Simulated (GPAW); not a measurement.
Crystal: GaN.

```
CELL_PARAMETERS angstrom
3.18000 0.00000 0.00000
-1.59000 2.75396 0.00000
0.00000 0.00000 5.16600
ATOMIC_POSITIONS crystal
Ga 0.66667 0.33333 0.50000
Ga 0.33333 0.66667 0.00000
N 0.66667 0.33333 0.87500
N 0.33333 0.66667 0.37500
```

* Program: GPAW 26.7.0
* Task: relaxation of cell and atoms
* Functional: PW91
* Potentials or basis: PAW data sets generated in the run's folder for this functional
* Cutoff: 800 eV
* Basis: pw
* k mesh: 7 × 7 × 4
* Occupations: fermi-dirac, width 0.05 eV
* Spin: no spin polarisation

At the start: pressure 14.3 GPa; volume 11.31 Å³/atom.

Problem. Where does the relaxation end?

Solution. Over 6 steps the energy falls by 35.4 meV/atom and the volume is 12.08 Å³/atom (+6.8 %); space group P6_3mc (No. 186, to 0.05 Å).

Step by step:
| step | energy change (eV) | largest force (eV/Å) | pressure (GPa) | volume (Å³) |
| --- | --- | --- | --- | --- |
| 1 | 0.0000 | 0.1822 | 14.25 | 45.24 |
| 2 | -0.0431 | 0.0869 | 11.60 | 45.73 |
| 3 | -0.1378 | 0.1163 | 1.37 | 47.96 |
| 4 | -0.1407 | 0.0828 | 0.24 | 48.24 |
| 5 | -0.1415 | 0.0367 | -0.09 | 48.32 |
| 6 | -0.1416 | 0.0070 | -0.07 | 48.32 |

Final structure:
```cif
data_structure
_symmetry_space_group_name_H-M 'P 1'
_symmetry_Int_Tables_number 1
_cell_length_a 3.2492
_cell_length_b 3.2492
_cell_length_c 5.2849
_cell_angle_alpha 90.000
_cell_angle_beta 90.000
_cell_angle_gamma 120.000
_cell_volume 48.32
loop_
_atom_site_label
_atom_site_type_symbol
_atom_site_fract_x
_atom_site_fract_y
_atom_site_fract_z
_atom_site_occupancy
Ga1 Ga 0.66667 0.33333 0.49903 1
Ga2 Ga 0.33333 0.66667 0.99903 1
N1 N 0.66667 0.33333 0.87611 1
N2 N 0.33333 0.66667 0.37610 1
```

Caveat: the data sets keep Ga 3d, Li 1s and Be 1s frozen, and some such compounds lay over 1.5 % in volume off other programs; the real-space grid changes only in steps as the cell moves.

Run time: the PW91 cell relaxation behind this (4 atoms in its input) took 99 s of wall time on one thread of Intel Xeon Platinum 8488C (Sapphire Rapids). The host was shared with other jobs.
